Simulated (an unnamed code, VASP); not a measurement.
Given: the input of a run of VASP 6.6.1 on CdO (Monteponite).

The input INCAR:

```
SYSTEM = CdO
PREC = Accurate ; ENCUT = 520
EDIFF = 1E-7 ; ISMEAR = 0
SIGMA = 0.012 ; LREAL = .FALSE.
LASPH = .TRUE. ; NELM = 100
ALGO = Normal ; ISIF = 2
LWAVE = .FALSE. ; LCHARG = .TRUE.
GGA = PE ; LELF = .TRUE.
LVHAR = .TRUE. ; NBANDS = 16
```

The input KPOINTS:

```
regular mesh
0
G
  10 10 10
  0 0 0
```

POSCAR

```
CdO
1.0
    0.0000000000      2.3495000000      2.3495000000
    2.3495000000      0.0000000000      2.3495000000
    2.3495000000      2.3495000000      0.0000000000
Cd O
1 1
Direct
    0.0000000000      0.0000000000      0.0000000000
    0.5000000000      0.5000000000      0.5000000000
```

Potentials or basis: VASP PAW PBE potentials, release 64 (Cd, O).

The run is started by

```bash
$ cat potpaw_PBE.64/Cd/POTCAR potpaw_PBE.64/O/POTCAR > POTCAR
$ mpirun -np 1 vasp_std > vasp.out
```

**Question.** Set up the same calculation for the unnamed code. Potentials there: unnamed-code PAW.

**Answer.** As run (the cutoff follows the program's own potentials):

The input input.yaml:

```yaml
crystal:
  lattice:
    - [0.0, 2.3495, 2.3495]
    - [2.3495, 0.0, 2.3495]
    - [2.3495, 2.3495, 0.0]
  atoms:
    - { symbol: Cd, position: [0.0, 0.0, 0.0] }
    - { symbol: O, position: [0.5, 0.5, 0.5] }
hamiltonian:
  xc: pbe
  pseudopotentials: { kind: paw }
kpoints:
  mp_grid: { grid: [10, 10, 10] }
scf:
  occupations: { method: gaussian, width: 0.012 }
output:
  forces: true
  stress: true
  eigenvalues: true
```

Potentials or basis: unnamed-code PAW.

Launch:

```console
$ dft run input.yaml --threads 2 --pin off --max-ram 5632MiB --backend cpu --events-out ev --progress --plain --runs-dir out
```

Both were run:

|  | VASP | unnamed code | unnamed code less VASP |
| --- | --- | --- | --- |
| gap on the k mesh at the Fermi level (eV) | none | none | - |
| pressure (GPa) | 7.6 | 6.1 | -1.51 |

A gap of «none» marks a metal or a gap that the smearing closes. With one functional, cell and mesh, what is left measures potentials, basis and numerics. The two sets of potentials don't hold the same shells in valence.

Caveats: this crystal is a semiconductor, whose small gap the functional closes, so the metal is an error of the method; the pressure holds a Pulay correction of +0.5 GPa for the finite cutoff (unnamed code).

How long it took:

|  | VASP | unnamed code |
| --- | --- | --- |
| wall time | not given | 0.72 s |
| run on | 1 core | 2 threads |
| processor | Intel Xeon 6975P-C (Granite Rapids) | Arm Neoverse V1 |
| launch command | `mpirun -np 1 vasp_std > vasp.out` | `dft run input.yaml --threads 2 --pin off --max-ram 5632MiB --backend cpu --events-out ev --progress --plain --runs-dir out` |

Each run was timed once on a shared host, so it is rough. A time includes anything else that the run computed. The unnamed code was a development build. These times show the scale of the cost.
